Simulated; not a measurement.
# RbNbO3, settings compared

Launch command:

```bash
dft run input.yaml --threads 1 --pin off --max-ram 2560MiB --backend cpu --events-out ev --progress --plain --runs-dir out
```

input.yaml:

```yaml
crystal:
  lattice:
    - [-4.0382028, 0.0, 0.0]
    - [0.0, -2.94519734, 2.96626084]
    - [0.0, 2.94519734, 2.96626084]
  atoms:
    - { symbol: Rb, position: [0.0, 0.0, 0.0] }
    - { symbol: Nb, position: [0.5, 0.5206, 0.5206] }
    - { symbol: O, position: [0.0, 0.4644, 0.4644] }
    - { symbol: O, position: [0.5, 0.9632, 0.4906] }
    - { symbol: O, position: [0.5, 0.4906, 0.9632] }
  symmetry: { tolerance: 0.0003 }
kpoints:
  mp_grid: { grid: [5, 4, 4], shift: [0, 0, 0] }
magnetization:
  spin_polarized: false
scf:
  occupations: { method: fermi_dirac, width: 0.0388 }
hamiltonian:
  pseudopotentials: { kind: paw }
  xc: r2scan
  hubbard:
    projectors: all-electron-ortho-atomic
    sites: [{ species: Nb, l: d, u: 4.69, j: 0.43 }]
basis:
  ecutwfc: 500
output:
  forces: true
  stress: true
  eigenvalues: true
relax:
  max_steps: 40
  cell: {}
```

Origin of the cell: a database entry, scaled a little.

Output of this run (shortened):

```
Rb: projections on atomic orbitals take those of the free atom [Ar 3d10] 4s2 4p6 5s1, of charge +0.00 (hamiltonian.pseudopotentials.projection_atoms); the dataset's partial waves leave at mos […]
Nb: projections on atomic orbitals take those of the free atom [Ar 3d10] 4s2 4p6 4d4 5s1, of charge +0.00 (hamiltonian.pseudopotentials.projection_atoms); the dataset's partial waves leave at […]
O: projections on atomic orbitals take those of the free atom [He] 2s2 2p4, of charge +0.00 (hamiltonian.pseudopotentials.projection_atoms); the dataset's partial waves leave at most 1.9e-8 o […]
Pseudopotentials: kind: paw
Pseudopotential: Rb, paw, valence charge 9, recommended cutoff 500 eV (meta_gga), Rb.paw
Pseudopotential: Nb, paw, valence charge 13, recommended cutoff 500 eV (meta_gga), Nb.paw
Pseudopotential: O, paw, valence charge 6, recommended cutoff 500 eV (meta_gga), O.paw
Functional definition: r2SCAN
  exchange = r2scan_x(k0 = k0, k1 = k1, a1 = a1)
  correlation = r2scan_c
Crystal: 5 atoms, lattice volume = 70.557 Å³
[… 14 lines left out …]
Initial density: superposition of atomic densities (chi_scale 0.1, normalization cell, long waves kept (reshape's long-wave potential 0.00 eV rms))
Functional: x = r2scan, c = r2scan; τ floored in thin density (d = 2e-4 eV/Å³)
SCF iter   1: F=—  HF=-9549.951702 eV  Δρ=7.94e-2  dr2=6.94e0  dr2_τ=6.44e-1
SCF iter   2: F=—  HF=-9548.771117 eV  Δρ=4.30e-2  dr2=1.15e0  dr2_τ=2.65e-1  defer=21
SCF iter   3: F=—  HF=-9548.593937 eV  Δρ=1.66e-2  dr2=2.66e-1  dr2_τ=2.18e-2  defer=21
SCF iter   4: F=—  HF=-9548.554301 eV  Δρ=5.68e-3  dr2=2.15e-2  dr2_τ=2.26e-3  defer=21
SCF iter   5: F=—  HF=-9548.555848 eV  Δρ=2.57e-3  dr2=5.82e-3  dr2_τ=6.06e-4  defer=21
SCF iter   6: F=—  HF=-9548.554966 eV  Δρ=1.04e-3  dr2=8.21e-4  dr2_τ=7.50e-5  defer=21
SCF iter   7: F=—  HF=-9548.554881 eV  Δρ=3.91e-4  dr2=1.55e-4  dr2_τ=2.19e-5  defer=21
SCF iter   8: F=—  HF=-9548.554862 eV  Δρ=1.18e-4  dr2=1.40e-5  dr2_τ=1.48e-7  defer=21
SCF iter   9: F=—  HF=-9548.554860 eV  Δρ=1.60e-5  dr2=2.14e-7  dr2_τ=5.97e-9  defer=21
SCF iter  10: F=-9548.554860 eV  HF=-9548.554860 eV  Δρ=2.37e-6  dr2=5.13e-9  dr2_τ=2.23e-10
relax step   1: F+E_penalty+E_count = -9548.554860 eV  Δ(F+E_penalty+E_count) = +0.000e0 eV  max|allowed force component| = 5.399e-1 eV/Å  Δτ_max = 0.0000 Å  P = -2.959 GPa  Ω = 70.557 Å³  (1 […]
relax step   2: F+E_penalty+E_count = -9548.593326 eV  Δ(F+E_penalty+E_count) = -3.847e-2 eV  max|allowed force component| = 5.023e-1 eV/Å  Δτ_max = 0.0715 Å  P = +0.931 GPa  Ω = 68.808 Å³  e […]
relax step   3: F+E_penalty+E_count = -9548.595130 eV  Δ(F+E_penalty+E_count) = -1.804e-3 eV  max|allowed force component| = 1.658e-1 eV/Å  Δτ_max = 0.0389 Å  P = +0.420 GPa  Ω = 69.040 Å³  e […]
relax step   4: F+E_penalty+E_count = -9548.599190 eV  Δ(F+E_penalty+E_count) = -4.060e-3 eV  max|allowed force component| = 1.788e-1 eV/Å  Δτ_max = 0.0192 Å  P = +0.048 GPa  Ω = 68.981 Å³  e […]
relax step   5: F+E_penalty+E_count = -9548.601841 eV  Δ(F+E_penalty+E_count) = -2.651e-3 eV  max|allowed force component| = 5.621e-2 eV/Å  Δτ_max = 0.0161 Å  P = -0.210 GPa  Ω = 68.546 Å³  e […]
relax step   6: F+E_penalty+E_count = -9548.602554 eV  Δ(F+E_penalty+E_count) = -7.133e-4 eV  max|allowed force component| = 9.100e-3 eV/Å  Δτ_max = 0.0045 Å  P = -0.025 GPa  Ω = 68.408 Å³  e […]
relax step   7: F+E_penalty+E_count = -9548.602587 eV  Δ(F+E_penalty+E_count) = -3.306e-5 eV  max|allowed force component| = 1.813e-3 eV/Å  Δτ_max = 0.0014 Å  P = +0.006 GPa  Ω = 68.385 Å³  e […]
relax step   8: F+E_penalty+E_count = -9548.601447 eV  Δ(F+E_penalty+E_count) = +1.140e-3 eV  max|allowed force component| = 1.868e-3 eV/Å  Δτ_max = 0.0000 Å  P = +0.015 GPa  Ω = 68.385 Å³  stress off target by 2.49e-2 GPa […]
SCF 8 converged in 6 iterations: F = -9548.601447 eV  dr2 = 2.91e-11
basis re-selected at this cell: Δ(F+E_penalty+E_count) = +1.140e-3 eV, ΔP = +0.009 GPa vs the last step (what re-selecting the basis moved, of the pressure what is left beyond the Pulay corre […]
SCF converged after 6 iterations
Free energy (F): -9548.601447 eV
Harris-Foulkes:  -9548.601447 eV  (|F-HF|=1.82e-11)
Internal energy: -9548.601447 eV  (E = F + TS)
E sigma→0 (E₀):  -9548.601447 eV
Fermi energy:    9.710117 eV
--- Per-component energies (eV) ---
  E_band       = -224.816492
  E_kinetic    = 1116.264725
  E_local      = -2427.432513  (includes V_loc(G=0)·N_el)
  E_nonlocal   = 427.342904
  E_hartree    = 787.039969
  E_xc         = -517.224103
  E_vxc        = -707.590790  (∫ρ·V_xc dr)
  E_hubbard    = 4.379724  (on-site DFT+U / exact-exchange correction)
  E_vhub       = 2.530402  (the Hubbard potential's part of the band-sum identity)
  E_paw        = -6202.468270  (= ΣΔE_a)
  E_vpaw       = -253.091089  (= ΣTr[D̂ρ^β])
  E_aug_tail   = 0.003093  (compensation charges beyond the density's cutoff)
  E_vtau       = 43.076786  (kinetic-family band-sum trace: ∫τ·v_τ [+ j·A + Jᵃ·Aᵃ] dr)
  E_ewald      = -2736.071795
  E_core_change = -0.435181  (= ΣΔE_core)
  E_smearing   = -0.000000  (= −TS)
  Σ components = -9548.601447   (vs F -9548.601447, Δ=0.00e0)
--- DFT+U+J on-site energies (Liechtenstein; fll double counting; per corrected site; eV) ---
  site 1 (l=d): U=4.6900  J=0.4300  Tr N=2.9244  E_int=17.286489  E_dc=12.906766  E_U=4.379724
--- Forces (eV/Å), atoms counted from 1 ---
  atom   1  Rb    -0.000000    -0.000000     0.001378
  atom   2  Nb     0.000000    -0.000000     0.000645
  atom   3  O      0.000000     0.000000     0.000771
  atom   4  O      0.000000    -0.001868    -0.001415
  atom   5  O      0.000000     0.001868    -0.001415
  max |Σ_I F_I| component: 3.61e-5 eV/Å
--- Stress (GPa, compression-positive) ---
        0.024899       0.000000      -0.000000
        0.000000       0.011489       0.000000
       -0.000000       0.000000       0.008871
  P = ⅓ Tr σ = 0.0151 GPa (0.151 kbar)
Occupation matrices written to <dir>
--- Relaxed structure (7 steps of the walk, 7 accepted, 1 SCFs on fresh bases) ---
  F+E_penalty+E_count = -9548.601447 eV   max|allowed force component| = 1.868e-3 eV/Å   (the final SCF, on the basis selected at the relaxed cell)
  cell:  # Å, volume = 68.3846 Å³
    - [-4.006173, 0.0, 0.0]
    - [0.0, -2.913810, 2.929121]
    - [0.0, 2.913810, 2.929121]
  atoms:
    - { symbol: Rb, position: [0.0, -0.003743, -0.003743] }
    - { symbol: Nb, position: [0.500000, 0.515190, 0.515190] }
    - { symbol: O, position: [0.0, 0.477278, 0.477278] }
    - { symbol: O, position: [0.500000, 0.967210, 0.482864] }
    - { symbol: O, position: [0.500000, 0.482864, 0.967210] }
```

The same input was run again with these changes:

1. `crystal.symmetry` { tolerance: 0.0003 } → { detect: false }
2. `hamiltonian.xc` r2scan → pbe; `kpoints.mp_grid.grid` [5, 4, 4] → [6, 5, 5]
3. `hamiltonian.hubbard` { projectors: all-electron-ortho-atomic, sites: [{ species: Nb, l: d, u: 4.69, j: 0.43 }] } → { sites: [{ species: Nb, l: d, u_eff: 4.0 }], double_counting: fll }
4. `scf.algorithm` default → direct_min; `kpoints.mp_grid.grid` [5, 4, 4] → [2, 2, 2]; `scf.convergence.dr2_threshold` default → 1.0e-09

```tsv
run	end	SCF iterations	volume (Å³/atom)	max force component (eV/Å)	moment (μB)	ΔE(σ→0) (meV/atom)
base	converged	49	13.68	0.002	–	0
1	converged	45	13.68	0.002	–	0.00
2	converged	52	14.30	0.004	–	–
3	converged	49	13.69	0.002	–	–
4	converged	67	14.59	0.001	–	28.17
```

Energies are compared only where functional, datasets, charge and starting cell are the same.

Run 4 relaxed to another structure than the base run, so its differences aren't those of the setting alone.

Not properties of the system: run 4 (too coarse or loose: `kpoints.mp_grid.grid` = [2, 2, 2]).

Caveats of the base run: the relaxation held the start's symmetry, so the end may be a saddle point.

Run 1: the displaced walk ended near the symmetry of the start; the program displaced the start to leave a saddle point.

The base run took 68 s on 1 thread of Arm Neoverse V2, with other jobs on the host, peak memory 0.55 GiB, from the program's own first density.
